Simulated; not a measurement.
P3N5: Electric field gradients

The cell is a Materials Project structure (computed, not necessarily an observed phase).

```
P N
1.0
     4.05607   -2.92518    0.00000
     4.05607    2.92518    0.00000
    -3.98226    0.00000    8.25309
P N
6 10
Direct
  0.48258 0.51742 0.75000
  0.93011 0.33787 0.05519
  0.33787 0.93011 0.55519
  0.06989 0.66213 0.94481
  0.66213 0.06989 0.44481
  0.51742 0.48258 0.25000
  0.21072 0.49979 0.09984
  0.49168 0.77027 0.69124
  0.78928 0.50021 0.90016
  0.50021 0.78928 0.40016
  0.22973 0.50832 0.80876
  0.50832 0.22973 0.30876
  0.00000 0.00000 0.00000
  0.49979 0.21072 0.59984
  0.77027 0.49168 0.19124
  0.00000 0.00000 0.50000
```

Sites (sets of like atoms) are named by element and the number of their first atom in this list.

Computed with an electronic-structure code: DFT, PBE, plane waves and PAW, scalar-relativistic, 420 eV cutoff, Γ-centred 6×6×4 k-points, Fermi–Dirac smearing 0.02 eV.

V_zz is the principal component of the electric field gradient with the largest magnitude, η = (V_xx − V_yy)/V_zz and C_Q = eQV_zz/h.

¹⁴N: I = 1, Q = 20.44 mb. Q values from Pyykkö, Mol. Phys. 116, 1328 (2018).

| site | atoms (order as listed) | first shell | V_xx, V_yy, V_zz (10²¹ V/m²) | η | C_Q (MHz) |
| --- | --- | --- | --- | --- | --- |
| P1 | 1, 6 | 4 N at 1.56–1.66 Å | 0.96, 3.77, -4.73 | 0.59 | – |
| P2 | 2, 3, 4, 5 | 4 N at 1.54–1.71 Å | -0.25, -4.07, 4.32 | 0.88 | – |
| N7 | 7, 9, 10, 14 | 3 P at 1.66–1.71 Å | 3.83, 4.07, -7.90 | 0.03 | -3.91 |
| N8 | 8, 11, 12, 15 | 2 P at 1.56 Å, angle 143° | -2.54, -3.61, 6.16 | 0.17 | 3.04 |
| N13 | 13, 16 | 2 P at 1.54 Å, angle 180° | -2.10, -5.12, 7.22 | 0.42 | 3.57 |

At N7 V_zz stands upright on the plane through its three neighbours (within 4°). At N8 V_zz runs parallel to the line that joins its two neighbours (within 3°). At N13 V_zz points along the line of its two bonds (within 2°).

P has no stable isotope with a ground-state quadrupole moment in the table, so no C_Q is given.

At this cell the PBE pressure is 7 GPa, so with PBE the cell would grow if it were relaxed. The entry's cell may itself be off. The largest force is 0.4 eV/Å, so the atoms aren't at the calculated equilibrium and relaxing them would move these values.

Hardware: 1 thread of Arm Neoverse V1 (aarch64; 8 cores open to the job, memory cap 2.5 GiB, no GPU), a shared host with a load of 1.1 a core. Wall time 50 s, CPU time 50 s, peak memory 0.65 GiB.
